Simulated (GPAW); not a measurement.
HfS2:

```
Hf S
1.0
     3.63966    0.00000    0.00000
    -1.81983    3.15204    0.00000
     0.00000    0.00000    6.05556
Hf S
1 2
Direct
  0.00000 0.00000 0.00000
  0.33333 0.66667 0.23605
  0.66667 0.33333 0.76395
```

The cell is a database's computed one.

| Quantity | Value |
| --- | --- |
| Program | GPAW 26.7.0 |
| Task | relaxation of cell and atoms |
| Functional | PBEsol |
| Potentials or basis | PAW data sets generated in the run's folder for this functional |
| Cutoff | 600 eV |
| Basis | pw |
| k mesh | 8 × 8 × 5 |
| Occupations | fermi-dirac, width 0.05 eV |
| Spin | no spin polarisation |

At the start: pressure -1.3 GPa; volume 23.16 Å³/atom.

How do energy, volume and symmetry change on relaxing?

Over 13 steps the energy falls by 3.6 meV/atom and the volume is 22.13 Å³/atom (-4.5 %); space group P-3m1 (No. 164, to 0.05 Å).

Step by step:
```tsv
step	energy change (eV)	largest force (eV/Å)	pressure (GPa)	volume (Å³)
1	0.0000	0.0208	-1.28	69.47
2	-0.0018	0.0453	-1.04	69.29
3	-0.0072	0.1557	0.29	68.23
4	-0.0080	0.1368	0.32	68.10
5	-0.0095	0.0267	0.05	67.88
6	-0.0096	0.0130	-0.05	67.91
7	-0.0096	0.0042	-0.12	67.93
8	-0.0097	0.0074	-0.21	67.92
9	-0.0099	0.0251	-0.34	67.81
10	-0.0102	0.0440	-0.47	67.47
11	-0.0105	0.0483	-0.44	66.88
12	-0.0107	0.0280	-0.22	66.47
13	-0.0108	0.0034	-0.02	66.38
```

Final structure:
```
Hf S
1.0
     3.59587    0.00000    0.00000
    -1.79793    3.11411    0.00000
     0.00000    0.00000    5.92775
Hf S
1 2
Direct
  0.00000 0.00000 0.00000
  0.33333 0.66667 0.24478
  0.66667 0.33333 0.75522
```

Caveat: the real-space grid changes only in steps as the cell moves; this functional lacks dispersion, which binds the layers, so the pressure and a relaxed spacing across them are unreliable.

The PBEsol cell relaxation behind this (3 atoms in its input) took 6.9 min of wall time on one thread of Arm Neoverse V2. The host was shared with other jobs.
